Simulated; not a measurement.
**B6P: do energies and stresses tell the same story?**

The calculation used DFT r2SCAN, scalar-relativistic, plane waves, PAW.

Cutoff 500 eV; k points 6×6×6 on the computed 14-atom cell (Γ-centred); Gaussian smearing, width 0.02 eV; no spin polarisation.

Relaxed cell: R-3m, a = 5.980 Å, b = 5.980 Å, c = 11.829 Å, α = 90.00°, β = 90.00°, γ = 120.00°, 14 atoms in the primitive cell. Whether it is the stable form of this composition wasn't checked.

Energies at zero smearing and pressures from the stress tensor, at volumes with shape and atoms relaxed:
```csv
V (Å³/atom),E − E(first) (meV/atom),P (GPa)
7.675,0.00,33.18
7.937,-45.74,23.07
8.198,-76.08,14.29
8.460,-93.03,6.65
8.722,-98.32,0.00
8.983,-93.49,-5.78
9.245,-79.86,-10.81
9.594,-49.95,-16.49
```

Task: Check P = −dE/dV between neighbouring volumes, and get the bulk modulus from the pressures alone.

Result: With 1 eV/Å³ = 160.2 GPa:
```tsv
middle V (Å³/atom)	−ΔE/ΔV (GPa)	mean P (GPa)
7.806	28.011	28.128
8.068	18.576	18.679
8.329	10.376	10.466
8.591	3.244	3.322
8.853	-2.959	-2.891
9.114	-8.350	-8.294
9.419	-13.732	-13.648
```

The two differ by 0.12 GPa at most. The mean of two end pressures misses the average over a step by about ΔV² P″/12, up to 0.12 GPa here; with that taken off 0.01 GPa remains. Around V = 8.722 Å³/atom, the two neighbours give B = −V ΔP/ΔV = 8.722 × 12.43 / 0.523 = 207.1 GPa, against B0 = 206.1 GPa from the Birch–Murnaghan fit of the energies.

Cost: 9 runs of about 15 core-minutes in all, on Intel Xeon Processor @ 2.70GHz (shared hosts).